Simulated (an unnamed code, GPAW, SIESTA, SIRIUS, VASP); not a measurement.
## BiO: 5 runs at one level of theory

```
Bi O
1.0
     1.99990    1.15464    3.12233
    -1.99990    1.15464    3.12233
     0.00000   -2.30928    3.12233
Bi O
1 1
Direct
  0.01275 0.01341 0.99617
  0.26991 0.27340 0.26041
```

The cell comes from a database or a generator and needn't be the stable form of this composition.

Atoms were shifted at random by some hundredths of an Å from the given cell, which wasn't relaxed again for these runs.

Alike in all runs: task single point; functional PBEsol; k mesh 8 × 8 × 8; occupations fermi-dirac, width 0.05 eV; no spin polarisation; no spin-orbit coupling. Pressure is positive in compression and, in plane waves, holds the error of the finite cutoff.

```json
{"program and potentials": "GPAW, PAW data sets generated for this functional", "plane-wave cutoff (eV)": "800", "notes": "-", "band gap (eV)": "no gap", "pressure (GPa)": "-3.15", "energy over the undisturbed cell (meV/atom)": "0.06"}
{"program and potentials": "VASP, PBE PAW files Bi_d, O, 520 eV", "plane-wave cutoff (eV)": "520", "notes": "potentials made for PBE", "band gap (eV)": "no gap", "pressure (GPa)": "-2.90", "energy over the undisturbed cell (meV/atom)": "-"}
{"program and potentials": "unnamed code, all-electron LAPW, scalar-relativistic", "plane-wave cutoff (eV)": "-", "notes": "-", "band gap (eV)": "no gap", "pressure (GPa)": "-2.89", "energy over the undisturbed cell (meV/atom)": "-"}
{"program and potentials": "SIESTA, files PseudoDojo sr-pbesol-0.4.1-standard, DZP (energy shift 0.003 Ry; two zetas on semicore shells)", "plane-wave cutoff (eV)": "-", "notes": "atomic basis", "band gap (eV)": "no gap", "pressure (GPa)": "-0.64", "energy over the undisturbed cell (meV/atom)": "0.13"}
{"program and potentials": "SIRIUS, PseudoDojo 0.4.1 PBEsol standard (scalar relativistic)", "plane-wave cutoff (eV)": "1152", "notes": "-", "band gap (eV)": "no gap", "pressure (GPa)": "-2.60", "energy over the undisturbed cell (meV/atom)": "0.07"}
```

Force on atom 2 (O), eV/Å:

```json
{"program and potentials": "GPAW, PAW data sets generated for this functional", "x": "0.005", "y": "0.013", "z": "-0.034"}
{"program and potentials": "VASP, PBE PAW files Bi_d, O, 520 eV", "x": "0.006", "y": "0.016", "z": "-0.036"}
{"program and potentials": "unnamed code, all-electron LAPW, scalar-relativistic", "x": "0.006", "y": "0.014", "z": "-0.035"}
{"program and potentials": "SIESTA, files PseudoDojo sr-pbesol-0.4.1-standard, DZP (energy shift 0.003 Ry; two zetas on semicore shells)", "x": "0.012", "y": "0.028", "z": "-0.047"}
{"program and potentials": "SIRIUS, PseudoDojo 0.4.1 PBEsol standard (scalar relativistic)", "x": "0.007", "y": "0.017", "z": "-0.036"}
```

None finds a gap. The pressure spans -3.15 (GPAW, PAW data sets generated for this functional) to -0.64 GPa (SIESTA, files PseudoDojo sr-pbesol-0.4.1-standard, DZP (energy shift 0.003 Ry; two zetas on semicore shells)), with all-electron results at -2.89. The pressure on the cell as given of SIESTA, files PseudoDojo sr-pbesol-0.4.1-standard, DZP (energy shift 0.003 Ry; two zetas on semicore shells) lies far from the others; the cause wasn't traced. Rows in atomic bases carry the error of their basis and grid, which can be large.

The functional is the same throughout but for its coding, so the spread measures potentials, basis and numerics; runs on potential files found faulty are left out.

Time and hardware:

- GPAW: 1 thread of an Arm Neoverse V2, started by `gpaw-setup -f PBEsol Bi O; OMP_NUM_THREADS=1 python run.py`.
- VASP: 1 core of an Intel Xeon Platinum 8259CL (Skylake/Cascade Lake), started by `mpirun -np 1 vasp_std > vasp.out`.
- unnamed code: 203 s of wall time on 1 thread of an Arm Neoverse V1, started by `dft run input.yaml --threads 1 --pin off --max-ram 3072MiB --backend cpu --events-out ev --progress --plain --runs-dir out`.
- SIESTA: 1 thread of an Intel Xeon Platinum 8488C (Sapphire Rapids), started by `siesta < BiO.fdf > BiO.out 2>&1`.
- SIRIUS: 1 thread of an AMD EPYC 7R43 (Zen 3).

Time is that of a single run on a host shared with other jobs, which can slow it. A run may also have computed things that aren't shown. The unnamed code was a development build.
